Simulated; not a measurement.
Runs of the program on TePb. The structure is cubic, space group Fm-3m (No. 225). Conventional cell: a = 6.462 Å, b = 6.462 Å, c = 6.462 Å, α = 90.00°, β = 90.00°, γ = 90.00°. Around Pb (site symmetry m-3m) lie 6 Te at 3.23 Å. Te (site symmetry m-3m) has 6 Pb at 3.23 Å as nearest neighbours.

| task | level | potentials or basis | spin | cell | cutoff (eV) | points for each segment of the path | pressure (GPa) | V0 of scaled cells (Å³/atom) | relaxed volume (Å³/atom) | B0 (GPa) |
| --- | --- | --- | --- | --- | --- | --- | --- | --- | --- | --- |
| equation of state | PBEsol | built-in PAW | SOC, no magnetisation | as given | 420 | - | - | 33.21 | - | (b) |
| equation of state | PBE | built-in PAW | off | as given | 420 | - | - | 35.43 | - | (c) |
| relaxation of cell and atoms | LDA | built-in PAW | off | relaxed | 420 | - | 0.0 | - | 32.48 | - |
| relaxation of cell and atoms | rPW86-PBE+rVV10 | built-in PAW | off | relaxed | 420 | - | 0.0 | - | 35.88 | - |
| equation of state | r2SCAN | built-in PAW | off | as given | 500 | - | - | (a) | - | 42 |
| relaxation of cell and atoms | exchange-only PBE | built-in PAW | off | relaxed | 420 | - | 0.0 | - | 43.30 | - |
| band structure | BLYP | built-in PAW | off | as given | 420 | 14 | 5.3 | - | - | - |
| band structure | PBE | PseudoDojo standard (PBE files) | off | as given | 1120 | 14 | 2.0 | - | - | - |

Alike in all rows: k mesh 7 × 7 × 7; smearing fermi-dirac 0.05 eV.

Task: Estimate the missing entries.

Result: (a) 34.88; (b) 43; (c) 38.

Caveats: the PAW data sets come from PBE, with cores solved anew for the run's functional, which leaves a small shift of forces and pressure (some runs); the plane-wave basis is chosen anew once the cell has moved, so the energies of steps on either side of that aren't comparable (some runs); the PAW data sets were made with another functional, which shifts forces and pressure a little (some runs); the volume moved by over 15 % (some runs); the volume moved by +28 % from the deposited cell, more than functionals usually miss (some runs).

Cost: 8 timed runs behind this (inputs of 2 atoms) needed 3 to 48 s of wall time each (median 7.2 s), on 2 threads of Arm Neoverse V1. For example: LDA cell relaxation, 3 s; BLYP band structure, 3.2 s; PBE equation of state, 7.2 s; PBE band structure, 10 s; r2SCAN equation of state, 20 s; PBEsol equation of state with spin-orbit coupling, 48 s. Each time covers all that its run computed. The hosts were shared, so the times are rough. The program was a development build.
